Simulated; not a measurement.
Input and command of a calculation (plane waves; scalar-relativistic PAW potentials unless the input names others):

```yaml
crystal:
  lattice:
    - [0.0, 3.7333709928, 3.7333709928]
    - [3.7333709928, 0.0, 3.7333709928]
    - [3.7333709928, 3.7333709928, 0.0]
  atoms:
    - { symbol: Na, position: [0.0, 0.0, 0.0] }
    - { symbol: Na, position: [0.25, 0.25, 0.25] }
    - { symbol: In, position: [0.5, 0.5, 0.5] }
    - { symbol: In, position: [0.75, 0.75, 0.75] }
basis:
  ecutwfc: 420
kpoints:
  mp_grid: { grid: [10, 10, 10] }
hamiltonian:
  xc: pbe
scf:
  occupations: { method: fermi_dirac, width: 0.3 }
  n_extra_bands: 0
  max_iter: 60
output:
  forces: true
  eigenvalues: true
  stress: true
magnetization:
  noncollinear: true
  spin_orbit: true
```

```bash
dft run input.yaml --threads 1 --pin off --max-ram 2560MiB --backend cpu --events-out ev --progress --plain --runs-dir out
```

Q: What will the program do with this input?

A: The program refuses it, because of too few bands (scf.n_extra_bands: not typed → 0). Also changed, but not at fault: scf.occupations: {"method": "gaussian", "width": 0.1} → {"method": "fermi_dirac", "width": 0.3}. With the sound run's settings it is accepted.

Abridged log:
```
Error: inconsistent input (scf.n_extra_bands, scf.occupations.method): n_bands = 44 leaves no empty band above the 44 bands that the deck's 44 electrons occupy (under non-collinear spin a band holds one electron), and the occupations search for the Fermi level (a smearing at a finite width, or tetrahedra): a level found among occupied bands alone can fill a metal as an insulator; raise scf.n_extra_bands until at least 45 bands are solved (omitted, it auto-derives to 60) (see scf.n_extra_bands in the input reference)
```